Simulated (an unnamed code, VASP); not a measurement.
## Mg2Ge in VASP and in the unnamed code

```
CELL_PARAMETERS angstrom
0.00000 4.00000 4.00000
4.00000 0.00000 4.00000
4.00000 4.00000 0.00000
ATOMIC_POSITIONS crystal
Ge 0.75000 0.75000 0.75000
Ge 0.50000 0.50000 0.50000
Mg 0.12500 0.12500 0.62500
Mg 0.12500 0.62500 0.12500
Mg 0.62500 0.12500 0.12500
Mg 0.12500 0.12500 0.12500
```

Change from the starting cell: volume scaled by 0.98.

Alike in both runs: task single point; functional PBE; k mesh 6 × 6 × 6; occupations fermi-dirac, width 0.05 eV; no spin polarisation.

|  | VASP | unnamed code |
| --- | --- | --- |
| version | VASP 6.6.1 | unnamed code |
| potentials or method | VASP PAW PBE potentials, release 64 (Ge_d, Mg) | unnamed-code PAW |
| plane-wave cutoff (eV) | 520 | 420 |
| valence electrons in the cell | 36 | 68 |

```csv
,VASP,unnamed code,unnamed code less VASP
gap on the k mesh at the Fermi level (eV),none,none,-
pressure (GPa),0.8,0.8,+0.08
```

A gap of «none» marks a metal or a gap that the smearing closes. The two sets of potentials don't hold the same shells in valence.

Cost of the runs:

- unnamed code: 4.4 s of wall time on 2 threads of an Intel Xeon at 2.5 GHz (Skylake/Cascade Lake), started by `dft run input.yaml --threads 2 --pin off --max-ram 5120MiB --backend cpu --events-out ev --progress --plain --runs-dir out`.

Each run was timed once on a host shared with other jobs, which can slow it. A run may also have computed things that aren't shown. The unnamed code was a development build. These times show the scale of the cost.
